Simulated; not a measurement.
TaAgO3:

```xyz
5
Lattice="3.9994 0.0000 0.0000 0.0000 3.9994 0.0000 0.0000 0.0000 3.9994" Properties=species:S:1:pos:R:3 pbc="T T T"
Ta    0.0000    0.0000    0.0000
Ag    1.9997    1.9997    1.9997
O     1.9997    0.0000    0.0000
O     0.0000    1.9997    0.0000
O     0.0000    0.0000    1.9997
```

Measurements of this composition are mostly on another form, of space group No. 161.

| Property | Result |
| --- | --- |
| Program | unnamed code |
| Task | single point |
| Functional | PBE |
| Potentials or basis | built-in PAW |
| Cutoff | 420 eV (not typed: the program's choice for these potentials) |
| k mesh | 7 × 7 × 7 |
| Occupations | fermi-dirac, width 0.05 eV |
| Spin | no spin polarisation |

On this cell: pressure -1.0 GPa; largest force zero by symmetry; band gap on the k mesh 1.79 eV, indirect (least direct gap 2.30 eV).

The same run follows on a disturbed copy (atoms moved at random, drawn with an rms of 0.05 Å):

```
Ta Ag O
1.0
     3.99937    0.00000    0.00000
     0.00000    3.99937    0.00000
     0.00000    0.00000    3.99937
Ta Ag O
1 1 3
Cartesian
  0.0152 0.0460 0.0160
  1.9865 2.0181 2.0054
  2.0449 -0.0076 -0.0381
  0.0031 1.9601 0.0090
  0.0141 -0.0073 1.9683
```

What does the disturbed cell give?

The energy moves by +4.3 meV/atom; pressure 0.1 GPa; largest force 0.606 eV/Å; band gap on the k mesh 1.78 eV, indirect (least direct gap 2.43 eV).

Forces on the atoms (eV/Å):
```
Ta   0.048 -0.197 -0.062
Ag   0.020  0.032  0.013
O   -0.409 -0.196 -0.069
O    0.178  0.560 -0.147
O    0.163 -0.199  0.265
```

Stress tensor (GPa, compression positive):
```
-0.69  0.10  0.04
 0.10  1.22 -0.11
 0.04 -0.11 -0.17
```

Caveats: odd divisions of the mesh miss points on the zone boundary, where band edges often lie, so the gap on the mesh can be too wide; spin-orbit coupling is left out, which moves the levels of the heavy elements.

A k mesh can miss the band edges.

Of two timed runs behind this (PBE single point; inputs of 5 atoms), the shorter took 0.99 s of wall time and the longer 12 s, on 2 threads of Arm Neoverse V2. Launch command: `dft run input.yaml --threads 2 --pin off --max-ram 5120MiB --backend cpu --events-out ev --progress --plain --runs-dir out`. The hosts were shared with other jobs. The program was a development build.
